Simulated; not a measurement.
Input file:

```yaml
crystal:
  lattice:
    - [6.446150063, 0.0, 0.0]
    - [0.0, 6.8628443907, 0.0]
    - [0.0, 0.0, 24.938147583]
  atoms:
    - { symbol: Hf, position: [0.9971248837, 0.1756138748, 0.3007440699] }
    - { symbol: Hf, position: [0.4971248837, 0.3243861252, 0.3007440699] }
    - { symbol: Hf, position: [0.159894693, 0.6756138748, 0.3311428101] }
    - { symbol: Hf, position: [0.659894693, 0.8243861252, 0.3311428101] }
    - { symbol: Si, position: [0.3341302691, 0.0428633008, 0.3636828865] }
    - { symbol: Si, position: [0.8341302691, 0.4571366992, 0.3636828865] }
    - { symbol: Si, position: [0.4799088844, 0.5428633008, 0.3909083669] }
    - { symbol: Si, position: [0.9799088844, 0.9571366992, 0.3909083669] }
    - { symbol: Hf, position: [0.6541444604, 0.1756138748, 0.4234484432] }
    - { symbol: Hf, position: [0.1541444604, 0.3243861252, 0.4234484432] }
    - { symbol: Hf, position: [0.8169142697, 0.6756138748, 0.4538471835] }
    - { symbol: Hf, position: [0.3169142697, 0.8243861252, 0.4538471835] }
    - { symbol: Si, position: [0.9911498458, 0.0428633008, 0.4863872598] }
    - { symbol: Si, position: [0.4911498458, 0.4571366992, 0.4863872598] }
    - { symbol: Si, position: [0.1369284611, 0.5428633008, 0.5136127402] }
    - { symbol: Si, position: [0.6369284611, 0.9571366992, 0.5136127402] }
    - { symbol: Hf, position: [0.3111640372, 0.1756138748, 0.5461528165] }
    - { symbol: Hf, position: [0.8111640372, 0.3243861252, 0.5461528165] }
    - { symbol: Hf, position: [0.4739338464, 0.6756138748, 0.5765515568] }
    - { symbol: Hf, position: [0.9739338464, 0.8243861252, 0.5765515568] }
    - { symbol: Si, position: [0.6481694225, 0.0428633008, 0.6090916331] }
    - { symbol: Si, position: [0.1481694225, 0.4571366992, 0.6090916331] }
    - { symbol: Si, position: [0.7939480378, 0.5428633008, 0.6363171135] }
    - { symbol: Si, position: [0.2939480378, 0.9571366992, 0.6363171135] }
    - { symbol: Hf, position: [0.9681836139, 0.1756138748, 0.6688571899] }
    - { symbol: Hf, position: [0.4681836139, 0.3243861252, 0.6688571899] }
    - { symbol: Hf, position: [0.1309534232, 0.6756138748, 0.6992559301] }
    - { symbol: Hf, position: [0.6309534232, 0.8243861252, 0.6992559301] }
basis:
  ecutwfc: 500
kpoints:
  mp_grid: { grid: [6, 5, 1] }
hamiltonian:
  xc: r2scan
scf:
  occupations: { method: gaussian, width: 0.1 }
output:
  forces: true
  stress: true
  eigenvalues: true
  write_density: true
  write_potential: true
  elf: true
  volumetric_format: npy
efield:
  axis: 3
  dipole_correction: true
  ramp_width: 0.04
```

Run as
```bash
dft run input.yaml --threads 4 --pin off --max-ram 10240MiB --backend cpu --events-out ev --progress --plain --runs-dir out
```

Theory: DFT r2SCAN, scalar-relativistic, plane waves, PAW.

Part of what the program printed, abridged:

```
Pseudopotentials: kind: paw
Pseudopotential: Hf, paw, valence charge 26, recommended cutoff 500 eV (meta_gga)
Pseudopotential: Si, paw, valence charge 4, recommended cutoff 500 eV (meta_gga)
Functional definition: r2SCAN
Crystal: 28 atoms, lattice volume = 1103.237 Å³
Basis set: ecut = 500 eV, 28057 PW (Γ), exchange–correlation on 192×216×768 points (64 copies of the dense FFT grid, shifted against one another)
Bands: 279, of which v1, the nominal top of the filled ones, is band 232 counted from 1 (231 counted from 0)
Symmetry: 2 space group operations
k-points: 12 of 30 (time reversal used)
Initial density: superposition of atomic densities (neutral atoms: chi_scale 0, normalization atom), corrected by the library's trained network
Initial wavefunctions: pseudopotential atomic-orbital guess
Functional: x = r2scan, c = r2scan; τ floored in thin density (d = 2e-4 eV/Å³)
SCF iter   1: F=—  HF=-259406.350498 eV  |F-HF|=—  |Δ(HF+E_count)|=         —  Δρ=5.91e-3  dr2=1.18e0  dr2_τ=5.02e-1  ethr=1.77e-3  p= 0.000 e·Å  D=-3.57e-12 V/Å  ΔV_dip=0.00 eV  dr2_dipole=3.54e-8  V_vac-E_F(+/−)=3.94/3.94 eV  ⟨swp⟩=7.0  Hψ=12033  notcnv=0  defer=15
efield: sawtooth ramp at fractional position 0.9800 (placed from the atoms, in the widest stretch of the axis that holds none; the zero of the levels goes with the place), width 0.0400; the density the first Hamiltonian is built on has a dipole p =  0.000 e·Å; the dipole correction subtracts the counter field D = -3.57e-12 V/Å, which shifts the + side's vacuum level by +0.00 eV against the − side's; the planar-averaged density in the ramp window peaks in size at 9.0e-5 e/Å³
SCF iter   2: F=—  HF=-259407.175964 eV  |F-HF|=—  |Δ(HF+E_count)|=   8.25e-1  Δρ=7.13e-3  dr2=7.62e-1  dr2_τ=1.13e-1  ethr=2.55e-4  p= 0.000 e·Å  D=-7.32e-6 V/Å  ΔV_dip=0.00 eV  dr2_dipole=3.63e-7  V_vac-E_F(+/−)=3.84/3.84 eV  ⟨swp⟩=2.7  Hψ=6789  notcnv=0  defer=434
SCF iter   3: F=—  HF=-259406.526773 eV  |F-HF|=—  |Δ(HF+E_count)|=   6.49e-1  Δρ=2.07e-3  dr2=7.66e-2  dr2_τ=1.22e-3  ethr=1.64e-4  p= 0.000 e·Å  D=-2.99e-6 V/Å  ΔV_dip=0.00 eV  dr2_dipole=5.85e-8  V_vac-E_F(+/−)=3.89/3.89 eV  ⟨swp⟩=2.2  Hψ=5830  notcnv=0  defer=434
SCF iter   4: F=—  HF=-259406.475265 eV  |F-HF|=—  |Δ(HF+E_count)|=   5.15e-2  Δρ=5.81e-4  dr2=6.31e-3  dr2_τ=3.20e-4  ethr=1.65e-5  p=0.000 e·Å  D=8.98e-7 V/Å  ΔV_dip= 0.00 eV  dr2_dipole=2.72e-8  V_vac-E_F(+/−)=3.93/3.93 eV  ⟨swp⟩=3.7  Hψ=7956  notcnv=0  defer=434
SCF iter   5: F=—  HF=-259406.473706 eV  |F-HF|=—  |Δ(HF+E_count)|=   1.56e-3  Δρ=1.81e-4  dr2=6.59e-4  dr2_τ=7.85e-5  ethr=1.36e-6  p= 0.000 e·Å  D=-5.15e-7 V/Å  ΔV_dip=0.00 eV  dr2_dipole=4.29e-7  V_vac-E_F(+/−)=3.93/3.93 eV  ⟨swp⟩=2.7  Hψ=5646  notcnv=0  defer=434
SCF iter   6: F=—  HF=-259406.473695 eV  |F-HF|=—  |Δ(HF+E_count)|=   1.15e-5  Δρ=8.65e-5  dr2=1.23e-4  dr2_τ=1.13e-5  ethr=1.42e-7  p=0.000 e·Å  D=1.55e-7 V/Å  ΔV_dip= 0.00 eV  dr2_dipole=2.39e-7  V_vac-E_F(+/−)=3.93/3.93 eV  ⟨swp⟩=3.0  Hψ=5989  notcnv=0  defer=434
SCF iter   7: F=—  HF=-259406.473696 eV  |F-HF|=—  |Δ(HF+E_count)|=   8.67e-7  Δρ=3.50e-5  dr2=4.13e-5  dr2_τ=1.85e-6  ethr=2.64e-8  p=0.000 e·Å  D=1.66e-7 V/Å  ΔV_dip= 0.00 eV  dr2_dipole=1.62e-9  V_vac-E_F(+/−)=3.93/3.93 eV  ⟨swp⟩=3.0  Hψ=7293  notcnv=0  defer=434
SCF iter   8: F=—  HF=-259406.473824 eV  |F-HF|=—  |Δ(HF+E_count)|=   1.29e-4  Δρ=1.68e-5  dr2=7.11e-6  dr2_τ=3.55e-7  ethr=8.90e-9  p= 0.000 e·Å  D=-3.44e-8 V/Å  ΔV_dip=0.00 eV  dr2_dipole=4.96e-9  V_vac-E_F(+/−)=3.93/3.93 eV  ⟨swp⟩=3.1  Hψ=7510  notcnv=0  defer=434
SCF iter   9: F=—  HF=-259406.473827 eV  |F-HF|=—  |Δ(HF+E_count)|=   3.02e-6  Δρ=5.83e-6  dr2=6.38e-7  dr2_τ=3.40e-8  ethr=1.53e-9  p=0.000 e·Å  D=3.37e-9 V/Å  ΔV_dip= 0.00 eV  dr2_dipole=2.11e-9  V_vac-E_F(+/−)=3.93/3.93 eV  ⟨swp⟩=3.0  Hψ=5590  notcnv=0  defer=434
SCF iter  10: F=—  HF=-259406.473828 eV  |F-HF|=—  |Δ(HF+E_count)|=   5.58e-7  Δρ=2.42e-6  dr2=1.35e-7  dr2_τ=9.89e-9  ethr=1.37e-10  p=0.000 e·Å  D=4.45e-9 V/Å  ΔV_dip= 0.00 eV  dr2_dipole=4.64e-9  V_vac-E_F(+/−)=3.93/3.93 eV  ⟨swp⟩=3.0  Hψ=5986  notcnv=0  defer=434
SCF iter  11: F=-259406.473828 eV  HF=-259406.473828 eV  |F-HF|=1.65e-8  |Δ(HF+E_count)|=   8.64e-9  Δρ=1.06e-6  dr2=1.85e-8  dr2_τ=1.09e-9  ethr=2.16e-11  p= 0.000 e·Å  D=-1.51e-8 V/Å  ΔV_dip=0.00 eV  dr2_dipole=6.83e-10  V_vac-E_F(+/−)=3.93/3.93 eV  ⟨swp⟩=21.1  Hψ=31418  notcnv=0
SCF 1 converged in 11 iterations: F = -259406.473828 eV  dr2 = 1.85e-8
WARN: The output density's exchange-correlation potential varies sharply where the density is thin. Do not read a vacuum level from v_tot or v_xc, or from such a field of the output density. On a cell that repeats whose density bears no net charge and no dipole along the vacuum's axis use v_es (v_loc + v_h of the components); under efield.dipole_correction with no amplitude use v_es + v_field, which holds any external_charges[].barrier, or the levels of the report's work_function block, which leave it out; under a non-zero efield.amplitude the vacuum is tilted and has no level; on a cell that repeats and bears such a dipole with no correction it is tilted too, and efield.dipole_correction wi ...
SCF converged after 11 iterations
Free energy (F): -259406.473828 eV
Harris-Foulkes:  -259406.473828 eV  (|F-HF|=1.65e-8)
Internal energy: -259406.386810 eV  (E = F + TS)
E sigma→0 (E₀):  -259406.430319 eV
Entropy (-TS):   -0.087018 eV (-3.108 meV/atom)
Fermi energy:    6.098531 eV
Dipole field:    D = -0.000015 V/Å  (p = -0.000091 e·Å, saw-weighted, corrected)
Work function:   Φ+ = 3.9294 eV   Φ− = 3.9290 eV
Levels:          The Fermi level and band energies are counted from a zero that moves with the ramp; work functions are not
--- Per-component energies (eV) ---
  E_band       = -5529.583443
  E_kinetic    = 7261.720194
  E_local      = -609419.370151  (includes V_loc(G=0)·N_el)
  E_nonlocal   = -19691.229391
  E_hartree    = 299299.526240
  E_xc         = -5147.513376
  E_vxc        = -5287.913642  (∫ρ·V_xc dr)
  E_paw        = -117448.616979  (= ΣΔE_a)
  E_vpaw       = 22752.333307  (= ΣTr[D̂ρ^β])
  E_aug_tail   = 0.000035  (compensation charges beyond the density's cutoff)
  E_vtau       = 255.840939  (kinetic-family band-sum trace: ∫τ·v_τ [+ j·A + Jᵃ·Aᵃ] dr)
  E_efield     = 0.000000  (sawtooth field / dipole correction)
  E_vefield    = 0.000000  (∫n·V_field dr)
  E_ewald      = 185734.869465
  E_core_change = 4.227154  (= ΣΔE_core)
  E_smearing   = -0.087018  (= −TS)
--- Forces (eV/Å), atoms counted from 1 ---
  atom   1  Hf    -0.20398890     0.02325350     1.15257253
  atom   2  Hf    -0.20398890    -0.02325350     1.15257253
  atom   3  Hf     0.09603565    -0.43680394     0.32321752
  atom   4  Hf     0.09603565     0.43680394     0.32321752
  atom   5  Si     0.01064603    -0.20867830    -0.93942566
  atom   6  Si     0.01064603     0.20867830    -0.93942566
  atom   7  Si     0.09067339    -0.01014806    -0.42588099
  atom   8  Si     0.09067339     0.01014806    -0.42588099
  atom   9  Hf    -0.06326173     0.02343141    -0.07552443
  atom  10  Hf    -0.06326173    -0.02343141    -0.07552443
  atom  11  Hf    -0.05445817     0.05736091    -0.11187969
  atom  12  Hf    -0.05445817    -0.05736091    -0.11187969
  atom  13  Si    -0.04901288    -0.04033292    -0.07122103
  atom  14  Si    -0.04901288     0.04033292    -0.07122103
  atom  15  Si     0.04901361    -0.04033151     0.07122000
  atom  16  Si     0.04901361     0.04033151     0.07122000
  atom  17  Hf     0.05445885     0.05735986     0.11188018
  atom  18  Hf     0.05445885    -0.05735986     0.11188018
  atom  19  Hf     0.06326269     0.02343288     0.07552737
  atom  20  Hf     0.06326269    -0.02343288     0.07552737
  atom  21  Si    -0.09067406    -0.01015402     0.42588736
  atom  22  Si    -0.09067406     0.01015402     0.42588736
  atom  23  Si    -0.01064261    -0.20866941     0.93943556
  atom  24  Si    -0.01064261     0.20866941     0.93943556
  atom  25  Hf    -0.09603691    -0.43680658    -0.32321204
  atom  26  Hf    -0.09603691     0.43680658    -0.32321204
  atom  27  Hf     0.20398688     0.02325504    -1.15258754
  atom  28  Hf     0.20398688    -0.02325504    -1.15258754
--- Stress (GPa, compression-positive) ---
       -2.923293       0.000000       0.305736
        0.000000      -3.007870       0.000000
        0.305735       0.000000      -1.416864
  P = ⅓ Tr σ = -2.4493 GPa (-24.493 kbar)
--- Band table (eV; the first three rows and the last of 12) ---
  k-point 0: bands = ["-58.4766", "-58.4766", "-58.4677", "-58.4676", "-58.0951", "-58.0951", "-58.0859", "-58.0859", "-57.5008", "-57.4936", "-57.4896", "-57.4842", "-57.4635", "-57.4622", "-57.4540", "-57.4536", "-26.6345", "-26.6345", "-26.6114", "-26.6114", "-26.4784", "-26.4783", "-26.4120", "-26.4120", "-26.3485", "-26.3484", "-26.2049", "-26.2031", "-26.1860", "-26.1853", "-26.1722", "-26.1708", "-26.1544", "-26.1542", "-26.0409", "-26.0400", "-26.0043", "-26.0037", "-25.9119", "-25.9119", "-25.7310", "-25.7112", "-25.6839", "-25.6805", "-25.6689", "-25.6505", "-25.6433", "-25.6394", "-25.6390", "-25.5907", "-25.5753", "-25.5592", "-25.5184", "-25.4848", "-25.4778", "-25.4739", "-25.4 ...
  k-point 1: bands = ["-58.4766", "-58.4766", "-58.4677", "-58.4676", "-58.0951", "-58.0951", "-58.0859", "-58.0859", "-57.5002", "-57.4946", "-57.4887", "-57.4846", "-57.4635", "-57.4624", "-57.4539", "-57.4536", "-26.6349", "-26.6349", "-26.6111", "-26.6110", "-26.4780", "-26.4779", "-26.4136", "-26.4136", "-26.3438", "-26.3438", "-26.2055", "-26.2043", "-26.1918", "-26.1910", "-26.1718", "-26.1706", "-26.1469", "-26.1467", "-26.0406", "-26.0398", "-26.0084", "-26.0078", "-25.9125", "-25.9125", "-25.7319", "-25.7088", "-25.6896", "-25.6813", "-25.6781", "-25.6559", "-25.6344", "-25.6282", "-25.6205", "-25.5874", "-25.5684", "-25.5679", "-25.5233", "-25.4952", "-25.4865", "-25.4763", "-25.4 ...
  k-point 2: bands = ["-58.4766", "-58.4766", "-58.4677", "-58.4676", "-58.0951", "-58.0951", "-58.0859", "-58.0859", "-57.4987", "-57.4967", "-57.4871", "-57.4856", "-57.4633", "-57.4629", "-57.4537", "-57.4536", "-26.6356", "-26.6356", "-26.6106", "-26.6106", "-26.4775", "-26.4775", "-26.4155", "-26.4154", "-26.3369", "-26.3369", "-26.2076", "-26.2073", "-26.1964", "-26.1958", "-26.1712", "-26.1708", "-26.1382", "-26.1382", "-26.0384", "-26.0380", "-26.0165", "-26.0161", "-25.9134", "-25.9134", "-25.7279", "-25.7164", "-25.6965", "-25.6951", "-25.6574", "-25.6546", "-25.6370", "-25.6178", "-25.5950", "-25.5817", "-25.5683", "-25.5524", "-25.5357", "-25.5288", "-25.4878", "-25.4757", "-25.4 ...
  k-point 11: bands = ["-58.4722", "-58.4722", "-58.4721", "-58.4721", "-58.0905", "-58.0905", "-58.0905", "-58.0905", "-57.4950", "-57.4950", "-57.4891", "-57.4891", "-57.4585", "-57.4585", "-57.4582", "-57.4582", "-26.6229", "-26.6229", "-26.6228", "-26.6228", "-26.4397", "-26.4397", "-26.4397", "-26.4397", "-26.2739", "-26.2739", "-26.2739", "-26.2739", "-26.1837", "-26.1837", "-26.1831", "-26.1831", "-26.0876", "-26.0876", "-26.0868", "-26.0868", "-25.9728", "-25.9728", "-25.9726", "-25.9726", "-25.6792", "-25.6792", "-25.6631", "-25.6631", "-25.6231", "-25.6231", "-25.6184", "-25.6184", "-25.6016", "-25.6016", "-25.5844", "-25.5844", "-25.5549", "-25.5549", "-25.5049", "-25.5049", "-25. ...
```

The calculation finished and met its thresholds.

It took 2.2 min on 4 threads of AMD EPYC 9R45 96-Core Processor (Zen 5), on a shared host, peak memory 9.1 GiB.

Spin–orbit coupling is left out, which can shift energies with elements as heavy as these.